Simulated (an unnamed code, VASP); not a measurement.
## One calculation of HfH3, two programs

INCAR

```
SYSTEM = HfH3
PREC = Accurate
ENCUT = 520
EDIFF = 1E-6
ISMEAR = 0
SIGMA = 0.1
LREAL = .False.
LASPH = .True.
NELM = 100
ALGO = Fast
ISIF = 2
LWAVE = .False.
LCHARG = .True.
GGA = PS
LELF = .True.
LVHAR = .True.
NBANDS = 14
```

KPOINTS

```
Automatic mesh
0
Gamma
  12 12 12
  0 0 0
```

Contents of POSCAR:

```
HfH3
1.0
    3.2322424455      0.0308455400     -0.0308455400
    0.0308455400      3.2322424455     -0.0308455400
   -0.0308455400     -0.0308455400      3.2322424455
Hf H
1 3
Direct
    0.0017471329      0.0017471329     -0.0017471329
    0.0034119628      0.4904161128      0.4955752084
    0.5044247916      0.0034119628      0.5095838872
    0.4904161128      0.5044247916     -0.0034119628
```

Input for the unnamed code:

```yaml
crystal:
  lattice:
    - [3.2322424455, 0.03084554, -0.03084554]
    - [0.03084554, 3.2322424455, -0.03084554]
    - [-0.03084554, -0.03084554, 3.2322424455]
  atoms:
    - { symbol: Hf, position: [0.0017471329, 0.0017471329, -0.0017471329] }
    - { symbol: H, position: [0.0034119628, 0.4904161128, 0.4955752084] }
    - { symbol: H, position: [0.5044247916, 0.0034119628, 0.5095838872] }
    - { symbol: H, position: [0.4904161128, 0.5044247916, -0.0034119628] }
basis:
  ecutwfc: 420
kpoints:
  mp_grid: { grid: [12, 12, 12] }
hamiltonian:
  xc: pbesol
scf:
  occupations: { method: gaussian, width: 0.1 }
output:
  forces: true
  stress: true
  eigenvalues: true
  populations: true
```

Alike in both runs: task single point; functional PBEsol; k mesh 12 × 12 × 12; occupations gaussian, width 0.1 eV; no spin polarisation.

```csv
,VASP,unnamed code
version,VASP 6.6.1,unnamed code
potentials or method,"VASP PAW PBE potentials, release 64 (Hf_pv, H)","scalar-relativistic, plane waves, PAW"
plane-wave cutoff (eV),520,420
valence electrons in the cell,13,29
```

```csv
,VASP,unnamed code,unnamed code less VASP
gap on the k mesh at the Fermi level (eV),none,none,-
pressure (GPa),-18.5,-17.8,+0.70
largest component of the traceless stress (GPa),0.92,0.92,-0.002
rms of the force components (eV/Å),0.035,0.036,+0.0004
```

Atom by atom the forces differ by 0.000 eV/Å (rms over components). A gap of «none» marks a metal or a gap that the smearing closes. The two sets of potentials don't hold the same shells in valence.

Caveats: so large a pressure means that the cell lies far from this level's equilibrium, or that cutoff or potentials fall short (VASP); the potentials were made for another functional, which shifts forces and pressure (VASP). The runs have no spin-orbit coupling, so splittings on Hf are missing.
